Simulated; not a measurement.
The system is ZnGeAs2.

```
As Ge Zn
1.0
    -2.83500    2.83500    5.57500
     2.83500   -2.83500    5.57500
     2.83500    2.83500   -5.57500
As Ge Zn
4 2 2
Direct
  0.13900 0.62500 0.01400
  0.87500 0.86100 0.48600
  0.61100 0.12500 0.98600
  0.37500 0.38900 0.51400
  0.25000 0.75000 0.50000
  0.50000 0.50000 0.00000
  0.75000 0.25000 0.50000
  0.00000 0.00000 0.00000
```

```yaml
Program: an electronic-structure code
Task: relaxation of cell and atoms
Functional: PBE
Potentials_or_basis: built-in PAW
Cutoff: "420 eV (not typed: the program's choice for these potentials)"
k_mesh: 7 × 7 × 7
Occupations: fermi-dirac, width 0.05 eV
Spin: no spin polarisation
```

At the start: volume 22.40 Å³/atom.

**Question.** How do energy, volume and symmetry change on relaxing?

**Answer.** It ends after 5 steps and the volume is 23.46 Å³/atom (+4.7 %); space group I-42d (No. 122, to 0.05 Å).

Step by step:
```
step  energy change (eV)  largest force (eV/Å)  volume (Å³)
   1              0.0000                0.8803       179.23
   2             -0.2145                0.1212       186.23
   3             -0.2221                0.0228       187.63
   4             -0.2222                0.0003       187.71
   5             -0.2244                0.0001       187.71
```

Final structure:
```
CELL_PARAMETERS angstrom
-2.87428 2.87428 5.68040
2.87428 -2.87428 5.68040
2.87428 2.87428 -5.68040
ATOMIC_POSITIONS crystal
As 0.12506 0.62500 0.00006
As 0.87500 0.87494 0.49994
As 0.62494 0.12500 0.99994
As 0.37500 0.37506 0.50006
Ge 0.25000 0.75000 0.50000
Ge 0.50000 0.50000 0.00000
Zn 0.75000 0.25000 0.50000
Zn 0.00000 0.00000 0.00000
```

Caveat: the plane-wave basis is chosen anew once the cell has moved, so the energies of steps on either side of that aren't comparable.

Cost: the PBE cell relaxation behind this (8 atoms in its input) took 77 s of wall time on 4 threads of Intel Xeon Platinum 8259CL (Skylake/Cascade Lake), with a peak memory of 0.94 GiB. Command: `dft run input.yaml --threads 4 --pin off --max-ram 11264MiB --backend cpu --events-out ev --progress --plain --runs-dir out`. The host was shared, and the program was a development build.
